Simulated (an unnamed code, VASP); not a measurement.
## One calculation of ZrS, two programs

```
Zr S
1.0
     0.00000    2.60294    2.60294
     2.60294    0.00000    2.60294
     2.60294    2.60294    0.00000
Zr S
1 1
Direct
  0.00000 0.00000 0.00000
  0.50000 0.50000 0.50000
```

Change from the starting cell: volume scaled by 0.975.

Alike in both runs: task single point; functional PBE; k mesh 9 × 9 × 9; occupations fermi-dirac, width 0.03 eV; no spin polarisation.

```csv
,VASP,unnamed code
version,VASP 6.6.1,unnamed code
potentials or method,"VASP PAW PBE potentials, release 64 (Zr_sv, S), cutoff 520 eV","all-electron LAPW, scalar-relativistic"
```

```csv
,VASP,unnamed code,unnamed code less VASP
pressure (GPa),1.7,1.7,+0.01
```

The unnamed code ran all-electron here, so the differences hold the error of VASP's frozen core and of both bases.
